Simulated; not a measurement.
# LaMgNi4 (F-43m): a single-point run

Wanted: a converged single-point run for LaMgNi4 (F-43m), and a check of what comes out. The structure is shown as the input types it.

Program: an electronic-structure code. Level of theory: DFT PBE, scalar-relativistic, plane waves, PAW. These are calculated values, not measurements.

3 further runs of the same task are left out: 3 that didn't finish. Runs told in other sessions of the task aren't counted.

## (1) The starting structure

Symmetry: F-43m, No. 216, cubic system. Conventional cell: a = 7.146 Å, b = 7.146 Å, c = 7.146 Å, α = 90.00°, β = 90.00°, γ = 90.00°. Around La (site symmetry -43m) lie 12 Ni at 2.97 Å and 4 Mg at 3.09 Å. Mg (site symmetry -43m) is surrounded by 12 Ni at 2.96 Å and 4 La at 3.09 Å. Around Ni (site symmetry 3m) lie 6 Ni at 2.49 to 2.56 Å and 3 Mg at 2.96 Å and 3 La at 2.97 Å.

Coordinates:

```
CELL_PARAMETERS angstrom
0.00000 3.57296 3.57296
3.57296 0.00000 3.57296
3.57296 3.57296 0.00000
ATOMIC_POSITIONS crystal
La 0.00000 0.00000 0.00000
Mg 0.75000 0.75000 0.75000
Ni 0.37673 0.86980 0.37673
Ni 0.37673 0.37673 0.37673
Ni 0.37673 0.37673 0.86980
Ni 0.86980 0.37673 0.37673
```

## (2) The run

input.yaml reads:

```yaml
crystal:
  lattice:
    - [0.0, 3.5729642781, 3.5729642781]
    - [3.5729642781, 0.0, 3.5729642781]
    - [3.5729642781, 3.5729642781, 0.0]
  atoms:
    - { symbol: La, position: [0.0, 0.0, 0.0] }
    - { symbol: Mg, position: [0.75, 0.75, 0.75] }
    - { symbol: Ni, position: [0.3767317196, 0.8698048412, 0.3767317196], spin: 0.8 }
    - { symbol: Ni, position: [0.3767317196, 0.3767317196, 0.3767317196], spin: 0.8 }
    - { symbol: Ni, position: [0.3767317196, 0.3767317196, 0.8698048412], spin: 0.8 }
    - { symbol: Ni, position: [0.8698048412, 0.3767317196, 0.3767317196], spin: 0.8 }
basis:
  ecutwfc: 420
  ecutrho_ratio: 4
kpoints:
  mp_grid: { grid: [8, 8, 8] }
hamiltonian:
  xc: pbe
scf:
  occupations: { method: gaussian, width: 2.0 }
  max_iter: 80
output:
  forces: true
  stress: true
magnetization:
  spin_polarized: true
```

The run is started by

```sh
$ dft run input.yaml --threads 4 --pin off --max-ram 7168MiB --backend cpu --events-out ev --progress --plain --runs-dir out
```

**Question.** How will this run end, and is anything wrong with its input?

The program finished normally, with warnings (seeded moment not kept). Its log warns: «the starting moments were not kept: the SCF closed with an absolute magnetisation of 5.3e-6 μB, where they sum to 3.2 μB in size (4 sites) ...»

In the input, scf.occupations.width is 2.0. A smearing this wide moves electrons out of filled levels into empty ones.

To check: set scf.occupations.width to 0.05.

Cost: of two timed runs behind this (inputs of 6 atoms), the shorter needed 31 s of wall time and the longer 2.1 min, on 4 threads of Arm Neoverse N1. The hosts were shared, so the times are rough. The program was a development build.
